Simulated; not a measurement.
## Debugging a calculation of Ti$_{2}$O

Someone meant to compute Ti$_{2}$O with PBE, plane waves and PAW and wrote this input.

```yaml
crystal:
  lattice:
    - [2.9193980238, 0.0, 0.0]
    - [-1.4596990119, 2.5282728524, 0.0]
    - [0.0, 0.0, 4.713]
  atoms:
    - { symbol: Ti, position: [0.6666666667, 0.3333333333, 0.27874] }
    - { symbol: Ti, position: [0.3333333333, 0.6666666667, 0.72126] }
    - { symbol: O, position: [0.0, 0.0, 0.0] }
basis:
  ecutwfc: 420
kpoints:
  mp_grid: { grid: [18, 18, 10] }
hamiltonian:
  xc: pbe
scf:
  occupations: { method: gaussian, width: 0.1 }
  max_iter: 2
  convergence: { accept_max_iter: true }
  initial_density: { chi_scale: 0, normalization: atom }
output:
  forces: true
  stress: true
  eigenvalues: true
```

Command:

```bash
dft run input.yaml --threads 1 --pin off --max-ram 2560MiB --backend cpu --events-out ev --progress --plain --runs-dir out
```

The program printed (HF is the Harris–Foulkes energy, dr2 the density residual in eV):

```text
Warning: output.stress: scf.convergence.accept_max_iter lets an SCF close with its threshold on dr2 unmet. What such a close leaves in the stress no threshold then bounds, and a free energy that looks settled does not show it. To mend it, remove scf.convergence.accept_max_iter
Pseudopotential: Ti, paw, valence charge 12, recommended cutoff 420 eV (normal)
Pseudopotential: O, paw, valence charge 6, recommended cutoff 420 eV (normal)
Crystal: 3 atoms, lattice volume = 34.787 Å³
Basis set: ecut = 420 eV, 687 PW (Γ), exchange–correlation on 40×40×64 points (8 copies of the dense FFT grid, shifted against one another)
Bands: 19, of which v1, the nominal top of the filled ones, is band 15 counted from 1 (14 counted from 0)
Symmetry: 12 space group operations
Space group: P-3m1 (ITA 164), of the structure as read, at distance tolerance 3.3e-5 Å
k-points: 330 of 3240
Initial density: superposition of atomic densities
SCF iter   1: HF=-5570.999882 eV  Δρ=1.19e-1  dr2=5.18e0
SCF iter   2: F=-5569.109608 eV  HF=-5569.864692 eV  Δρ=4.99e-2  dr2=1.11e0
stopped at the declared iteration budget: scf.max_iter = 2 spent with dr2 = 1.1e0 eV against the standard gate 1.0e-7 eV (scf.convergence.accept_max_iter; the run is reported unconverged — every observable carries the unconverged density's error)
SCF 1 stopped at its iteration budget after 2 iterations (unconverged): F = -5569.109608 eV  dr2 = 1.11e0
SCF stopped at the declared iteration budget after 2 iterations (unconverged)
Free energy (F): -5569.109608 eV
E sigma→0 (E₀):  -5569.107677 eV
Entropy (-TS):   -0.003862 eV (-1.287 meV/atom)
Fermi energy:    16.374988 eV
--- Forces (eV/Å), atoms counted from 1 ---
  atom   1  Ti    -0.00000000     0.00000000    -0.77478753
  atom   2  Ti     0.00000000    -0.00000000     0.77478753
  atom   3  O      0.00000000     0.00000000     0.00000000
--- Stress (GPa, compression-positive) ---
       12.266728       0.000000       0.000000
        0.000000      12.266728       0.000000
        0.000000       0.000000      18.546951
  P = ⅓ Tr σ = 14.3601 GPa (143.601 kbar)
```

Task: What is wrong, and how is it cured?

Result: The fault is an unconverged density accepted at the iteration limit. The numbers come from a density that isn't self-consistent. The cure is a higher limit and no acceptance.

Fix (which also takes the starting density of the reference run):

```diff
 scf:
-  max_iter: 2
-  convergence: { accept_max_iter: true }
-  initial_density: { chi_scale: 0, normalization: atom }
```

The mended run converges, with a pressure of 11.89 GPa, a largest force of 1.108 eV/Å, no gap.

Time of the mended run: 20 s on 1 thread of Intel(R) Xeon(R) Processor @ 2.70GHz (shared host), peak memory 0.47 GiB.